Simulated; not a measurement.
## A run on Ti2O that went wrong

Someone meant to compute Ti2O with PBEsol, plane waves and PAW and wrote this input.

```yaml
crystal:
  lattice:
    - [2.9193980238, 0.0, 0.0]
    - [-1.4596990119, 2.5282728524, 0.0]
    - [0.0, 0.0, 4.713]
  atoms:
    - { symbol: Ti, position: [0.6666666667, 0.3333333333, 0.27874] }
    - { symbol: Ti, position: [0.3333333333, 0.6666666667, 0.72126] }
    - { symbol: O, position: [0.0, 0.0, 0.0] }
basis:
  ecutwfc: 420
kpoints:
  mp_grid: { grid: [18, 18, 10] }
hamiltonian:
  xc: pbesol
scf:
  occupations: { method: gaussian, width: 0.1 }
  max_iter: 12
  convergence: { dr2_threshold: "1e-19 eV" }
output:
  forces: true
  stress: true
  eigenvalues: true
```

Command:

```bash
dft run input.yaml --threads 1 --pin off --max-ram 2560MiB --backend cpu --events-out ev --progress --plain --runs-dir out
```

From the log (HF is the Harris–Foulkes energy, dr2 the density residual in eV):

```text
Pseudopotential: Ti, paw, valence charge 12, recommended cutoff 420 eV (normal)
Pseudopotential: O, paw, valence charge 6, recommended cutoff 420 eV (normal)
Crystal: 3 atoms, lattice volume = 34.787 Å³
Basis set: ecut = 420 eV, 687 PW (Γ), exchange–correlation on 40×40×64 points (8 copies of the dense FFT grid, shifted against one another)
Bands: 19, of which v1, the nominal top of the filled ones, is band 15 counted from 1 (14 counted from 0)
Symmetry: 12 space group operations
Space group: P-3m1 (ITA 164), of the structure as read, at distance tolerance 3.3e-5 Å
k-points: 330 of 3240
PAW frozen core: Ti, regenerated for the run's functional, and the local potential with it (the file was generated under x = pbe(κ = 0.804, μ = 0.2195), c = pbe(β = 0.0667))
PAW frozen core: O, regenerated for the run's functional, and the local potential with it (the file was generated under x = pbe(κ = 0.804, μ = 0.2195), c = pbe(β = 0.0667))
Initial density: superposition of atomic densities, corrected by the library's trained network
SCF iter   1: HF=-5511.741651 eV  Δρ=1.38e-2  dr2=6.69e-2
SCF iter   2: HF=-5511.729710 eV  Δρ=6.50e-3  dr2=2.15e-2
SCF iter   3: HF=-5511.725037 eV  Δρ=1.50e-3  dr2=1.33e-3
SCF iter   4: HF=-5511.724701 eV  Δρ=4.14e-4  dr2=4.93e-5
   ...
SCF iter  10: HF=-5511.724681 eV  Δρ=1.00e-8  dr2=1.18e-14
SCF iter  11: HF=-5511.724681 eV  Δρ=1.55e-9  dr2=5.02e-16
SCF iter  12: HF=-5511.724681 eV  Δρ=3.74e-10  dr2=3.75e-17
Error: did not converge after 12 iterations: dr2 = 3.75e-17 (threshold 1.00e-19), under the density mixer `msr1`, which `scf.mixing.algorithm: auto` chose by the deck's other keys (type `scf.mixing.algorithm: msr1` to keep it); raise `scf.max_iter`, which need not help a stalled SCF …
```

Task: Name the fault and the cure.

Result: The fault is an SCF threshold too tight for the iterations allowed. The residual can't fall so far within the iterations allowed. The cure is the default threshold.

Fix:

```diff
 scf:
-  max_iter: 12
-  convergence: { dr2_threshold: "1e-19 eV" }
```

Result of the mended run: a pressure of 4.43 GPa, a largest force of 1.329 eV/Å, no gap.

Time of the mended run: 28 s on 1 thread of Intel(R) Xeon(R) Processor @ 2.50GHz (Skylake/Cascade Lake) (shared host), peak memory 0.47 GiB.